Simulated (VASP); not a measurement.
Write the native input for VASP 6.6.1 that does the following.

* Task: optical spectrum
* Functional: LDA
* Potentials or basis: VASP PAW LDA potentials, release 64 (Nb_pv, As, C)
* Cutoff: 500 eV
* k mesh: 9 × 9 × 3
* Occupations: tetrahedron
* Spin: no spin polarisation
* Further INCAR settings: ALGO = Normal; EDIFF = 1e-06; NBANDS = 79

The structure of Nb2AsC lies in Nb2AsC.cif:

```cif
data_Nb2AsC
_cell_length_a 3.35724168
_cell_length_b 3.35724168
_cell_length_c 11.93195637
_cell_angle_alpha 90.00000000
_cell_angle_beta 90.00000000
_cell_angle_gamma 120.00000000
_space_group_name_H-M_alt 'P6_3/mmc'
_space_group_name_Hall '-P 6c 2c'
_space_group_IT_number 194
loop_
_space_group_symop_operation_xyz
'x,y,z'
'-x,-y,-z'
'x-y,x,z+1/2'
'-x+y,-x,-z+1/2'
'-y,x-y,z'
'y,-x+y,-z'
'-x,-y,z+1/2'
'x,y,-z+1/2'
'-x+y,-x,z'
'x-y,x,-z'
'y,-x+y,z+1/2'
'-y,x-y,-z+1/2'
'-y,-x,-z+1/2'
'y,x,z+1/2'
'-x,-x+y,-z'
'x,x-y,z'
'-x+y,y,-z+1/2'
'x-y,-y,z+1/2'
'y,x,-z'
'-y,-x,z'
'x,x-y,-z+1/2'
'-x,-x+y,z+1/2'
'x-y,-y,-z'
'-x+y,y,z'
loop_
_atom_site_label
_atom_site_type_symbol
_atom_site_symmetry_multiplicity
_atom_site_Wyckoff_symbol
_atom_site_fract_x
_atom_site_fract_y
_atom_site_fract_z
_atom_site_occupancy
Nb1 Nb 4 f 0.3333333333 0.6666666667 0.0946661600 1
As1 As 2 d 0.3333333333 0.6666666667 0.7500000000 1
C1 C 2 a 0.0000000000 0.0000000000 0.0000000000 1
```

The structure of Nb2AsC lies in POSCAR:

```
Nb As C 
 1.0000000000000000
     3.3572416800000000    0.0000000000000000    0.0000000000000000
    -1.6786208399999993    2.9074565815239475    0.0000000000000000
     0.0000000000000000    0.0000000000000000   11.9319563700000000
 Nb  As  C  
   4   2   2
Cartesian
 -0.0000000001678616  1.9383043877795467  1.1295524908354393
  1.6786208401678619  0.9691521937444008 10.8024038791645598
  1.6786208398321381  0.9691521937444008  7.0955306758354402
  0.0000000001678623  1.9383043877795467  4.8364256941645607
 -0.0000000001678616  1.9383043877795467  8.9489672774999995
  1.6786208401678619  0.9691521937444008  2.9829890925000000
  0.0000000000000000  0.0000000000000000  0.0000000000000000
  0.0000000000000000  0.0000000000000000  5.9659781850000000
```

The cell comes from a database or a generator and needn't be the stable form of this composition.

One way to write it, as run:

INCAR

```
PREC = Accurate
ENCUT = 500
EDIFF = 1E-6
ISMEAR = -5
SIGMA = 0.05
LREAL = F
LASPH = T
NELM = 100
ALGO = Normal
ISIF = 2
LWAVE = F
LCHARG = F
LOPTICS = T
NBANDS = 79
NEDOS = 2000
CSHIFT = 0.1
```

KPOINTS

```
Automatic mesh
0
Gamma
  9 9 3
```

Potentials or basis: VASP PAW LDA potentials, release 64 (Nb_pv, As, C).

Command:

```console
$ ase convert -i cif -o vasp Nb2AsC.cif POSCAR
$ cat potpaw_LDA.64/Nb_pv/POTCAR potpaw_LDA.64/As/POTCAR potpaw_LDA.64/C/POTCAR > POTCAR
$ mpirun -np 1 vasp_std > vasp.out
```

It gave:

```yaml
Pressure: -8.7 GPa
Largest_force: 0.194 eV/Å
Band_gap_on_the_k_mesh: none (metal or under the smearing width)
```

Caveat: tetrahedron occupations give inexact forces and stress in metals.

It took 2.1 min on 1 thread of Intel(R) Xeon(R) Platinum 8488C (Sapphire Rapids) (shared host), peak memory 0.28 GiB.
